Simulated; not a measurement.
What moves the field gradients of SeO2?

Cell of run 1: a COD entry, taken as it stands.

Space group P4_2/mbc (No. 135); a = 8.3530, c = 5.0510 Å.

```
site  Wyckoff  site symmetry       x       y       z
  Se       8h            m..  0.1330  0.2070  0.0000
  O9       8g            ..2  0.3580  0.8580  0.2500
 O17       8h            m..  0.4250  0.3200  0.0000
```

One atom of each set is listed.

Relaxed positions (PBE, cell held):

Se (0.1301, 0.2112, 0.0000)
O9 (0.3684, 0.8684, 0.2500)
O17 (0.4361, 0.3261, 0.0000)

All runs are DFT with the program (plane waves and PAW, scalar-relativistic unless spin–orbit coupling is named, Γ-centred meshes, Fermi–Dirac smearing where given) in this cell.

Run 1: PBE, atoms as given; 420 eV, 3×3×4 k-points, smearing 0.02 eV.
Run 2: PBE, atoms relaxed; 420 eV, 3×3×4 k-points, smearing 0.02 eV.
Run 3: r2SCAN, at the relaxed atoms; 500 eV, 3×3×4 k-points, smearing 0.02 eV.

```tsv
run	Se V_zz (η)	O9 V_zz (η)	O17 V_zz (η)
1	-32.9 (0.25)	15.59 (0.78)	15.37 (0.22)
2	?	?	?
3	-37.9 (0.23)	-15.31 (0.91)	14.15 (0.31)
```

V_zz in 10²¹ V/m².

(1) Estimate the row of run 2.

## Answers

(1) Se: -35.4 (0.23); O9: -14.46 (0.94); O17: 13.39 (0.32). It lies nearest to run 3, from whose tensors on these sites it differs by 2.50 at most (largest principal value of the difference, on Se). Taken one at a time, the positions of the atoms (as given or relaxed) move the tensors on these sites by up to 7.43 (largest principal value of the change, on Se), the functional (r2SCAN with its higher cutoff) by 2.50 (Se). On some sites the largest principal value moves to another axis from run to run, and the sign of V_zz can flip with it. On O9 η is near 1, so the change of sign is little more than a relabelling of axes.

In runs 1, 3 the atoms aren't at the calculated equilibrium (largest force 2.5, 0.84 eV/Å).

Run times: 3 timed runs behind this (inputs of 24 atoms) needed 54 s to 4.1 min of wall time each, on one thread of Arm Neoverse V1. Launch command: `dft run input.yaml --threads 1 --pin off --max-ram 3072MiB --backend cpu --events-out ev --progress --plain --runs-dir out`. The hosts were shared, so the times are rough. The program was a development build.
